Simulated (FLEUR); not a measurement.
# HgSe (F-43m) in FLEUR: notebook, part 2 of 2

FLEUR MaX-R8.1 (patched build s14). The steps go on from the part before.

**3. Equation of state, LDA (von Barth-Hedin), 26.38 Å³/atom (volume scaled by 0.94)**

Changes to inp.xml since step 2:

```diff
@@ -24,3 +24,3 @@
       <xi:include xmlns:xi="http://www.w3.org/2001/XInclude" href="sym.xml"> </xi:include>
-      <bulkLattice scale="1.0">
+      <bulkLattice scale="0.9795861087">
          <bravaisMatrix>
@@ -34,3 +34,3 @@
       <species name="Mercury (Hg)" element="Hg" atomicNumber="80">
-         <mtSphere radius="2.3" gridPoints="761" logIncrement="0.017"/>
+         <mtSphere radius="2.23" gridPoints="761" logIncrement="0.017"/>
          <atomicCutoffs lmax="9" lnonsphr="7"/>
@@ -48,3 +48,3 @@
       <species name="Selenium (Se)" element="Se" atomicNumber="34">
-         <mtSphere radius="2.3" gridPoints="761" logIncrement="0.016"/>
+         <mtSphere radius="2.23" gridPoints="761" logIncrement="0.016"/>
          <atomicCutoffs lmax="9" lnonsphr="7"/>
```

Potentials or basis: all-electron, FLAPW.

Run with:

```bash
inpgen -f crystal.txt -profile fastHighL
# inp.xml edited to the form shown
fleur
```

Output:

```text
Welcome to FLEUR        (www.flapw.de)
      MaX-Release 8.1          (www.max-centre.eu)

 ========== k-point set info ==========
 Selected k-point list: default-1
 k-point list type: mesh
 8 x 8 x 8
 Number of k points: 29

 ------------Calculation Setup---------------------------
 Number of OMP-threads    :            1
 Number of basis functions:          413
 --------------------------------------------------------
 Iteration:     1   Distance:       9.33125786 me/bohr^3
 Iteration:     2   Distance:       8.58233275 me/bohr^3
 Iteration:     3   Distance:       4.76041160 me/bohr^3
 Iteration:     4   Distance:       1.28831824 me/bohr^3
 Iteration:     5   Distance:       0.99462570 me/bohr^3
 Iteration:     6   Distance:       0.13657677 me/bohr^3
 Iteration:     7   Distance:       0.07564302 me/bohr^3
 Iteration:     8   Distance:       0.04564783 me/bohr^3
 Iteration:     9   Distance:       0.00509570 me/bohr^3
 Iteration:    10   Distance:       0.00456625 me/bohr^3
 Iteration:    11   Distance:       0.00127264 me/bohr^3
 Iteration:    12   Distance:       0.00015267 me/bohr^3
 Iteration:    13   Distance:       0.00012138 me/bohr^3
 Iteration:    14   Distance:       0.00001012 me/bohr^3
 Iteration:    15   Distance:       0.00000094 me/bohr^3

 ********************************************************************
 Run finished successfully
 Stop message:
   all done
 ********************************************************************
```

out.xml (last iteration):

```text
<iteration numberForCurrentRun="   15" overallNumber="   15">
         <energyParameters units="Htr">
            <atomicEP atomType="1" spin="1" branch="6s" branchLowest="-4.02" branchHighest="1.79" value="-0.1067906764"/>
            <atomicEP atomType="1" spin="1" branch="6p" branchLowest="-2.08" branchHighest="2.96" value="0.0621600096"/>
            <atomicEP atomType="1" spin="1" branch="5d" branchLowest="-12.46" branchHighest="0.25" value="-0.0589172982"/>
            <atomicEP atomType="1" spin="1" branch="5f" branchLowest="-3.22" branchHighest="2.67" value="0.3573579286"/>
            <loAtomicEP atomType="1" spin="1" branch="5s" branchLowest="-27.84" branchHighest="-4.02" value="-4.0303964356"/>
            <loAtomicEP atomType="1" spin="1" branch="5p" branchLowest="-20.79" branchHighest="-2.08" value="-2.1659586349"/>
            <loAtomicEP atomType="1" spin="1" branch="5p" branchLowest="-20.79" branchHighest="-2.08" value="-2.1659586349"/>
            <loAtomicEP atomType="1" spin="1" branch="5d" branchLowest="-12.46" branchHighest="0.25" value="-0.0828382130"/>
            <loAtomicEP atomType="1" spin="1" branch="5f" branchLowest="-3.22" branchHighest="2.67" value="0.3573472376"/>
            <atomicEP atomType="2" spin="1" branch="4s" branchLowest="-7.41" branchHighest="0.36" value="-0.3141907580"/>
            <atomicEP atomType="2" spin="1" branch="4p" branchLowest="-5.21" branchHighest="1.07" value="0.0134709278"/>
            <atomicEP atomType="2" spin="1" branch="4d" branchLowest="-1.55" branchHighest="2.30" value="0.2675808016"/>
            <atomicEP atomType="2" spin="1" branch="4f" branchLowest="-9.99" branchHighest="3.24" value="0.4325841165"/>
            <loAtomicEP atomType="2" spin="1" branch="3d" branchLowest="-9.99" branchHighest="-1.55" value="-1.5635528837"/>
            <loAtomicEP atomType="2" spin="1" branch="4s" branchLowest="-7.41" branchHighest="0.36" value="-0.3141907580"/>
            <loAtomicEP atomType="2" spin="1" branch="4p" branchLowest="-5.21" branchHighest="1.07" value="0.0106897999"/>
            <loAtomicEP atomType="2" spin="1" branch="4f" branchLowest="-9.99" branchHighest="3.24" value="0.4325827719"/>
         </energyParameters>
         <eigenvalues>
            <eigenvaluesAt spin="1" ikpt="1" k_x="0.00000000" k_y="0.00000000" k_z="0.00000000">
                      -4.0303313099       -2.1286319337       -2.1286319337       -2.1286319337       -1.5633622947
                      -1.5633622947       -1.5633622947       -1.5631767023       -1.5631767023       -0.3222291021
[... 66 lines left out ...]
            <state n="3" l="1" j="1.5" energy="-5.1412516248" weight="2.0000000000"/>
         </coreStates>
         <allElectronCharges>
            <spinDependentCharge spin="1" total="114.0000000" interstitial="4.5641677" mtSpheres="109.4358323"/>
            <totalCharge value="113.9999999955"/>
         </allElectronCharges>
         <totalEnergy                                    value="   -22079.9907167133" units="Htr">
            <sumOfEigenvalues                            value="   -13515.7566960136">
               <coreElectrons value="-13478.5801438608"/>
               <valenceElectrons value="-37.1765521528"/>
            </sumOfEigenvalues>
            <densityCoulombPotentialIntegral value="-38075.5709959628"/>
            <densityEffectivePotentialIntegral value="-38671.5416350201"/>
            <chargeDenXCDenIntegral value="-449.5985856909"/>
            <FockExchangeEnergyValence value="0.0000000000"/>
            <FockExchangeEnergyCore value="0.0000000000"/>
            <atomTypeDependentContributions atomType="1">
               <electronNucleiInteractionDifferentMTs value="24759.8297417678"/>
               <MadelungTerm value="-49.9574093309"/>
            </atomTypeDependentContributions>
            <atomTypeDependentContributions atomType="2">
               <electronNucleiInteractionDifferentMTs value="2920.9512795957"/>
               <MadelungTerm value="-17.6531413532"/>
            </atomTypeDependentContributions>
            <tkbTimesEntropy value="0.0000200401"/>
            <freeEnergy value="-22079.9907367534"/>
            <extrapolationTo0K value="-22079.9907267334"/>
         </totalEnergy>
         <densityConvergence units="me/bohr^3">
            <chargeDensity spin="1" distance="0.0000009359"/>
         </densityConvergence>
      </iteration>
```

Results:

| Item | Value |
| --- | --- |
| Free energy | -600827.1562 eV |
| Band gap on the k mesh | none (metal or under the smearing width) |
| Valence electrons inside the program's atomic spheres | Hg 17.42; Se 14.02 (radii Hg 2.23, Se 2.23 bohr) |

Caveat: the plane-wave cutoff is short for the semicore states, which can make moduli rough.

**4. Equation of state, LDA (von Barth-Hedin), 26.94 Å³/atom (volume scaled by 0.96)**

Changes to inp.xml since step 3:

```diff
@@ -24,3 +24,3 @@
       <xi:include xmlns:xi="http://www.w3.org/2001/XInclude" href="sym.xml"> </xi:include>
-      <bulkLattice scale="0.9795861087">
+      <bulkLattice scale="0.9864848297">
          <bravaisMatrix>
```

Run with:

```bash
inpgen -f crystal.txt -profile fastHighL
# inp.xml edited to the form shown
fleur
```

Results (log left out):

| Quantity | Value |
| --- | --- |
| Free energy | -600827.1721 eV |
| Band gap on the k mesh | none (metal or under the smearing width) |
| Valence electrons inside the program's atomic spheres | Hg 17.41; Se 14.00 (radii Hg 2.23, Se 2.23 bohr) |

Caveat: the plane-wave cutoff is short for the semicore states, which can make moduli rough.

**5. Equation of state, LDA (von Barth-Hedin), 28.07 Å³/atom**

Changes to inp.xml since step 4:

```diff
@@ -24,3 +24,3 @@
       <xi:include xmlns:xi="http://www.w3.org/2001/XInclude" href="sym.xml"> </xi:include>
-      <bulkLattice scale="0.9864848297">
+      <bulkLattice scale="1.0000000000">
          <bravaisMatrix>
```

Run with:

```bash
inpgen -f crystal.txt -profile fastHighL
# inp.xml edited to the form shown
fleur
```

The run converged. Its results:

```
Free energy                                           : -600827.1752 eV
Band gap on the k mesh                                : none (metal or under the smearing width)
Valence electrons inside the program's atomic spheres : Hg 17.39; Se 13.97 (radii Hg 2.23, Se 2.23 bohr)
```

Caveat: the plane-wave cutoff is short for the semicore states, which can make moduli rough.

**6. Equation of state, LDA (von Barth-Hedin), 29.19 Å³/atom (volume scaled by 1.04)**

Changes to inp.xml since step 5:

```diff
@@ -24,3 +24,3 @@
       <xi:include xmlns:xi="http://www.w3.org/2001/XInclude" href="sym.xml"> </xi:include>
-      <bulkLattice scale="1.0000000000">
+      <bulkLattice scale="1.0131594038">
          <bravaisMatrix>
```

Potentials or basis: all-electron, FLAPW.

Run with:

```bash
inpgen -f crystal.txt -profile fastHighL
# inp.xml edited to the form shown
fleur
```

Hardware: 1 thread of AMD EPYC 7B13 (Zen 3), shared host.

The run converged. Its results:

| Quantity | Value |
| --- | --- |
| Free energy | -600827.1469 eV |
| Band gap on the k mesh | none (metal or under the smearing width) |
| Valence electrons inside the program's atomic spheres | Hg 17.38; Se 13.95 (radii Hg 2.23, Se 2.23 bohr) |

Caveat: the plane-wave cutoff is short for the semicore states, which can make moduli rough.

**7. Equation of state, LDA (von Barth-Hedin), 29.75 Å³/atom (volume scaled by 1.06)**

Changes to inp.xml since step 6:

```diff
@@ -24,3 +24,3 @@
       <xi:include xmlns:xi="http://www.w3.org/2001/XInclude" href="sym.xml"> </xi:include>
-      <bulkLattice scale="1.0131594038">
+      <bulkLattice scale="1.0196128224">
          <bravaisMatrix>
```

Run with:

```bash
inpgen -f crystal.txt -profile fastHighL
# inp.xml edited to the form shown
fleur
```

Hardware: 1 thread of AMD EPYC 7B13 (Zen 3), shared host.

It converged, with:

| Property | Result |
| --- | --- |
| Free energy | -600827.1249 eV |
| Band gap on the k mesh | none (metal or under the smearing width) |
| Valence electrons inside the program's atomic spheres | Hg 17.37; Se 13.93 (radii Hg 2.23, Se 2.23 bohr) |

Caveat: the plane-wave cutoff is short for the semicore states, which can make moduli rough.

**8. Equation of state, LDA (von Barth-Hedin)**

This step only gathers the single runs of the series.

Results:

* Equilibrium volume: 27.57 Å³/atom
* Bulk modulus: 61 GPa

Energy against volume, from the lowest point:
```
volume (Å³/atom)  energy (meV/atom)
          26.383               9.49
          26.944               1.55
          28.067               0.00
          29.189              14.16
          29.751              25.17
```

Caveat: the plane-wave cutoff is short for the semicore states, which can make moduli rough. Spin-orbit coupling is left out, which matters for the levels of Hg.

**9. How close it comes**

Step 8. A measured bulk modulus of HgSe is 51.6 GPa (quoted in “The pseudo-binary mercury chalcogenide alloy HgSe0.7S0.3 at high pressure: a mechanism of the zinc blende/cinnabar reconstructive phase transition”, 2002, arxiv:cond-mat/0209548); the calculated 61 GPa misses it by +18.4 %. The fit is for a static lattice scaled at fixed shape and fixed fractional positions.
